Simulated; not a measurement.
## Ga15CuAs16: course of a relaxation

Method: DFT PBEsol, scalar-relativistic, plane waves, PAW. Settings: 420 eV cutoff, 3×3×3 k-mesh, Gaussian smearing of 0.02 eV, collinear spin.

What was changed: Cu on a Ga site (Wyckoff letter a), charge +0, atoms relaxed at the host's cell.

In a supercell of 32 atoms the defect feels its periodic images, and the cell reads as a metal on the mesh, so a level in the gap can't be told from a carrier in the bands.

Command:

```bash
dft run input.yaml --threads 4 --pin off --max-ram 8192MiB --backend cpu --events-out ev --progress --plain --runs-dir out
```

Input:

```yaml
crystal:
  lattice:
    - [5.6579528202, 5.6579528202, -5.6579528202]
    - [-5.6579528202, -5.6579528202, -5.6579528202]
    - [-5.6579528202, 5.6579528202, 5.6579528202]
  atoms:
    - { symbol: Cu, position: [0.2364393081, -0.012928594, 0.737745789], spin: 2.0 }
    - { symbol: Ga, position: [0.5, 0.75, 0.75] }
    - { symbol: Ga, position: [0.75, 0.5, 0.75] }
    - { symbol: Ga, position: [0.75, 0.0, 0.25] }
    - { symbol: Ga, position: [0.0, 1.0, 0.0] }
    - { symbol: Ga, position: [0.25, 0.75, 0.0] }
    - { symbol: Ga, position: [0.5, 0.5, 0.0] }
    - { symbol: Ga, position: [0.75, 0.25, 0.0] }
    - { symbol: Ga, position: [0.0, 0.25, 0.75] }
    - { symbol: Ga, position: [0.5, 0.0, 0.5] }
    - { symbol: Ga, position: [0.75, 0.75, 0.5] }
    - { symbol: Ga, position: [0.0, 0.75, 0.25] }
    - { symbol: Ga, position: [0.25, 0.5, 0.25] }
    - { symbol: Ga, position: [0.5, 0.25, 0.25] }
    - { symbol: Ga, position: [0.0, 0.5, 0.5] }
    - { symbol: Ga, position: [0.25, 0.25, 0.5] }
    - { symbol: As, position: [0.2451014153, -0.0037933791, -0.0061210039] }
    - { symbol: As, position: [0.5, 0.75, 0.0] }
    - { symbol: As, position: [0.75, 0.5, 0.0] }
    - { symbol: As, position: [0.75, 0.0, 0.5] }
    - { symbol: As, position: [0.0, 0.0, 0.25] }
    - { symbol: As, position: [0.25, 0.75, 0.25] }
    - { symbol: As, position: [0.5, 0.5, 0.25] }
    - { symbol: As, position: [0.75, 0.25, 0.25] }
    - { symbol: As, position: [0.0, 0.25, 0.0] }
    - { symbol: As, position: [0.503641357, 0.0042516516, 0.7493353351] }
    - { symbol: As, position: [0.75, 0.75, 0.75] }
    - { symbol: As, position: [0.0121308762, 0.7671552702, 0.513011129] }
    - { symbol: As, position: [0.25, 0.5, 0.5] }
    - { symbol: As, position: [0.5, 0.25, 0.5] }
    - { symbol: As, position: [0.0, 0.5, 0.75] }
    - { symbol: As, position: [0.2443250857, 0.2322677398, 0.7316030157] }
  host:
    lattice:
      - [0.0, 2.8289764101, 2.8289764101]
      - [2.8289764101, 0.0, 2.8289764101]
      - [2.8289764101, 2.8289764101, 0.0]
    atoms:
      - { symbol: Ga, position: [0.0, 0.0, 0.0] }
      - { symbol: As, position: [0.75, 0.75, 0.75] }
basis:
  ecutwfc: 420
  xc_grid: 2
kpoints:
  mp_grid: { grid: [3, 3, 3], shift: [0.0, 0.0, 0.0] }
hamiltonian:
  xc: pbesol
scf:
  occupations: { method: gaussian, width: 0.02 }
output:
  forces: true
  stress: false
  eigenvalues: true
  populations: true
  charged_corrections:
    defect_position: [0.25, 0.0, 0.75]
    epsilon: [[16.1952, 0.0, 0.0], [0.0, 16.1952, 0.0], [0.0, 0.0, 16.1952]]
  write_density: true
  write_potential: true
  elf: true
  volumetric_format: npy
magnetization:
  spin_polarized: true
relax:
  adjacent_minimum: "off"
  f_tol: 0.025
  max_steps: 45
```

F is the free energy.

Steps:

```tsv
step	F − F(1) (eV)	largest force component (eV/Å)
1	0.0000	1.168
2	-0.3321	0.526
3	-0.3809	0.029
4	-0.3820	0.007
```

Relaxed structure:

```
CELL_PARAMETERS angstrom
5.65795 5.65795 -5.65795
-5.65795 -5.65795 -5.65795
-5.65795 5.65795 5.65795
ATOMIC_POSITIONS crystal
Cu 0.24961 0.99943 0.74916
Ga 0.50036 0.75408 0.74947
Ga 0.74983 0.49970 0.74922
Ga 0.74980 0.99959 0.24929
Ga 0.00396 0.99937 0.99967
Ga 0.24974 0.75384 0.00038
Ga 0.49552 0.49571 0.99478
Ga 0.74656 0.24538 0.99504
Ga 0.00397 0.24994 0.74901
Ga 0.50037 0.99981 0.50364
Ga 0.75287 0.74849 0.49817
Ga 0.99907 0.74913 0.25302
Ga 0.24975 0.49959 0.24922
Ga 0.49549 0.24512 0.24540
Ga 0.99908 0.50342 0.49880
Ga 0.24973 0.25069 0.50347
As 0.24977 0.99927 0.98862
As 0.49863 0.74962 0.99832
As 0.74880 0.49849 0.99917
As 0.75068 0.99940 0.50019
As 0.00088 0.99976 0.25037
As 0.24971 0.75062 0.25076
As 0.49929 0.49807 0.24772
As 0.74876 0.24954 0.24813
As 0.00020 0.24856 0.99822
As 0.48942 0.00007 0.74962
As 0.75071 0.75061 0.74908
As 0.00994 0.76020 0.50980
As 0.24973 0.50110 0.50028
As 0.49868 0.24873 0.49930
As 0.00092 0.50072 0.74941
As 0.24982 0.23889 0.74887
```

The run converged. It took 11 min on 4 threads of AMD EPYC 9R45 96-Core Processor (Zen 5) (shared host), peak memory 6.3 GiB.